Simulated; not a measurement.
AlGaN2: the effect of functional

The system is AlGaN2.

```
Ga Al N
1.0
     3.20697    0.00000    0.00000
    -1.60349    2.77732    0.00000
     0.00000    0.00000    5.19686
Ga Al N
1 1 2
Direct
  0.66667 0.33333 0.49717
  0.00000 0.00000 0.99926
  0.00000 0.00000 0.62816
  0.66667 0.33333 0.11180
```

The cell comes from a database or a generator and needn't be the stable form of this composition.

The cell isn't the ideal one: volume scaled by 1.06.

Alike in all runs:

```yaml
Program: an electronic-structure code
Task: single point
Potentials_or_basis: built-in PAW
k_mesh: 10 × 10 × 5
Occupations: fermi-dirac, width 0.05 eV
Spin: no spin polarisation
```

```tsv
functional	cutoff	gap on the mesh (eV)	pressure (GPa)	largest force (eV/Å)
r2SCAN	500 eV (not typed: the program's choice for these potentials)	?	?	?
LDA	420 eV (not typed: the program's choice for these potentials)	2.47	-14.6	0.17
PBEsol	420 eV (not typed: the program's choice for these potentials)	2.40	-10.0	0.13
```

Problem. What does the run with functional r2SCAN give?

Solution. gap on the mesh 2.93 eV; pressure -10.9 GPa; largest force 0.08 eV/Å.

Caveats: odd divisions of the mesh miss points on the zone boundary, where band edges often lie, so the gap on the mesh can be too wide; the PAW data sets come from PBE, with cores solved anew for the run's functional, which leaves a small shift of forces and pressure.

Runs at the PBE level aren't shown here.

Wall-clock times with 4 atoms in the input: PBEsol single point, 2.6 s; LDA single point, 3.8 s; r2SCAN single point, 5.8 s. They ran on one thread of Intel Xeon at 2.3 GHz. Launch command: `dft run input.yaml --threads 1 --pin off --max-ram 3584MiB --backend cpu --events-out ev --progress --plain --runs-dir out`. Each time covers all that its run computed. The hosts were shared, so the times are rough. The program was a development build.
